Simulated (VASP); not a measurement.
Input of a VASP 6.6.1 run:

INCAR

```
SYSTEM = PtSe2
ALGO = Normal ; EDIFF = 1E-6
EDIFFG = -0.01 ; ENCUT = 600
GGA = PE ; IBRION = 2
ISIF = 3 ; ISMEAR = 0
LASPH = .TRUE. ; LATTICE_CONSTRAINTS = .TRUE. .TRUE. .FALSE.
LCHARG = .FALSE. ; LREAL = .FALSE.
LWAVE = .FALSE. ; NELM = 80
NSW = 90 ; PREC = Accurate
SIGMA = 0.03
```

Contents of KPOINTS:

```
k-points
0
G
  9 9 1
  0 0 0
```

File POSCAR:

```
PtSe2
1.0
    3.7240000000      0.0000000000      0.0000000000
   -1.8620000000      3.2250786000      0.0000000000
    0.0000000000      0.0000000000     25.5930000000
Se Pt
4 2
Direct
    0.6666666700      0.3333333300      0.3516586600
    0.3333333300      0.6666666700      0.4505528900
    0.6666666700      0.3333333300      0.5494471100
    0.3333333300      0.6666666700      0.6483413400
    0.0000000000      0.0000000000      0.4011057700
    0.0000000000      0.0000000000      0.5988942300
```

Potentials or basis: VASP PAW PBE potentials, release 64 (Se, Pt).

Command:

```sh
$ cat potpaw_PBE.64/Se/POTCAR potpaw_PBE.64/Pt/POTCAR > POTCAR
$ mpirun -np 1 vasp_std > vasp.out
```

Estimate the relaxed volume.

52.00 Å³/atom.

Estimate the relaxed cell.

a = 3.752 Å, b = 3.752 Å, c = 25.593 Å, α = 90.00°, β = 90.00°, γ = 120.00°.

Estimate the space group after relaxing (to 0.05 Å).

P-3m1 (No. 164).

What does it give for the band gap on the k mesh?

0.93 eV, indirect (least direct gap 1.12 eV).

Forces in eV/Å, atoms in the order of the input:
```
Se   0.000  0.000 -0.006
Se   0.000  0.000  0.002
Se   0.000  0.000 -0.002
Se   0.000  0.000  0.006
Pt   0.000  0.000 -0.010
Pt   0.000  0.000  0.010
```

Caveat: spin-orbit coupling is left out, which moves the levels of the heavy elements; without dispersion, layers of such crystals drift apart on relaxing, which shifts levels and gaps; volumes and pressures include the vacuum. Zero-point motion and thermal expansion aren't in these numbers.

Cost: the PBE cell relaxation behind this (6 atoms in its input) needed 45 min (wall time) on one MPI rank of Intel Xeon 6975P-C (Granite Rapids). The host was shared, so the time is rough.
